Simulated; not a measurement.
**Where the states of O lie**

```cif
data_structure
_symmetry_space_group_name_H-M 'C2/m'
_symmetry_Int_Tables_number 12
_cell_length_a 5.7028
_cell_length_b 3.3248
_cell_length_c 4.3629
_cell_angle_alpha 90.000
_cell_angle_beta 123.287
_cell_angle_gamma 90.000
_cell_volume 69.15
loop_
_atom_site_label
_atom_site_type_symbol
_atom_site_symmetry_multiplicity
_atom_site_Wyckoff_symbol
_atom_site_fract_x
_atom_site_fract_y
_atom_site_fract_z
_atom_site_occupancy
O1 O 4 i 0.52545 0.50000 0.15557 1
```

The runs use the primitive cell with vectors (2.851, -1.662, 0.000), (2.851, 1.662, 0.000), (-2.394, 0.000, 3.647) Å, to which the k mesh refers.

The cell is the one relaxed in the Materials Project (mp-611836), not relaxed further here; entries there can be hypothetical.

Other magnetic orders may lie lower; this is the state that the run reached.

The calculation used DFT, r2SCAN, all-electron LAPW, scalar-relativistic.

Sampling and basis: a Γ-centred 9×9×7 k mesh, Fermi–Dirac smearing of 0.03 eV, basis error target 0.25 meV/atom, spin-polarised from start moments O1 1, O2 1 μB, ending with a cell moment of 2.00 μB.

States per eV and cell, averaged over 0.6 eV, from -7.6 to 3.6 eV, with energies (bin centres) from the valence-band top; empty bins are left out. The partial columns, the largest 2 alone, are projections on Löwdin-orthogonalised atomic shells (those that the program's projection atoms carry: the occupied ones and, for some elements, an empty d or f shell; other empty shells have no column), summed over atoms of an element and both spins. Weights on diffuse s and p shells depend on that basis and aren't pure angular character.

| E (eV) | spin-up | spin-down | O 2p | O 2s |
| --- | --- | --- | --- | --- |
| -7.4 | 1.44 | 0.00 | 1.38 | 0.05 |
| -6.8 | 3.56 | 0.00 | 3.22 | 0.28 |
| -6.2 | 0.00 | 0.50 | 0.39 | 0.10 |
| -5.6 | 0.00 | 1.17 | 0.89 | 0.26 |
| -5.0 | 0.00 | 0.97 | 0.96 | 0.01 |
| -4.4 | 0.00 | 1.68 | 1.66 | 0.01 |
| -3.8 | 0.00 | 0.68 | 0.67 | 0.00 |
| -0.8 | 0.76 | 0.00 | 0.76 | 0.00 |
| -0.2 | 2.57 | 0.00 | 2.57 | 0.00 |
| 2.2 | 0.00 | 0.05 | 0.05 | 0.00 |
| 2.8 | 0.00 | 1.53 | 1.51 | 0.00 |
| 3.4 | 0.00 | 1.75 | 1.74 | 0.00 |

Which of the resolved shells contributes most in the top eV of the valence band?

O 2p, with 100 % of all states there; O 2s follows with 0 %.

Cost: the run behind this (2 atoms in its input) took 5 min on one thread (processor not recorded). The program was a development build.
